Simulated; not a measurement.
# MoSe₂: two-dimensional strain map

The calculation used DFT PBE+D3(BJ), scalar-relativistic, plane waves, PAW. Settings: plane waves to 420 eV, k-mesh 12×12×2 (Γ-centred), Gaussian smearing 0.05 eV. No spin polarisation. Energies are free energies at this smearing, counted from the undisturbed cell; pressure is positive in compression.

The undisturbed cell (relaxed at this level):

```yaml
crystal:
  lattice:
    - [3.27700, 0.00000, 0.00000]
    - [-1.63850, 2.83797, 0.00000]
    - [0.00000, 0.00000, 12.73390]
  atoms:
    - { symbol: Mo, position: [0.66667, 0.33333, 0.25004] }
    - { symbol: Mo, position: [0.33333, 0.66667, 0.74996] }
    - { symbol: Se, position: [0.33333, 0.66667, 0.38150] }
    - { symbol: Se, position: [0.66667, 0.33333, 0.88143] }
    - { symbol: Se, position: [0.33333, 0.66667, 0.11857] }
    - { symbol: Se, position: [0.66667, 0.33333, 0.61850] }
```

The cell is strained by p along both x and y and by q along z, fractional coordinates fixed. Points are written (p, q).

p was sampled at -0.030, -0.015, 0.000, 0.015, 0.030 and q at -0.030, -0.015, 0.000, 0.015, 0.030.

**Question.** Where on the computed points is the energy highest, and how high?

**Answer.** At (-0.030, -0.030): 73.2 meV/atom.

**Question.** Away from (0, 0), which computed point is lowest?

**Answer.** (0.000, 0.015): 3.7 meV/atom.

The map, in meV/atom:

```csv
p \ q,-0.030,-0.015,0.000,0.015,0.030
-0.030,73.2,49.0,33.8,27.0,27.9
-0.015,35.1,17.4,8.1,6.8,12.8
0.000,15.7,3.8,0.0,3.7,14.2
0.015,13.1,6.5,7.5,15.7,30.3
0.030,25.4,23.6,29.0,41.1,59.5
```

Cost: 25 runs of about 6.2 core-minutes in all, on Intel Xeon Processor @ 2.70GHz (shared hosts).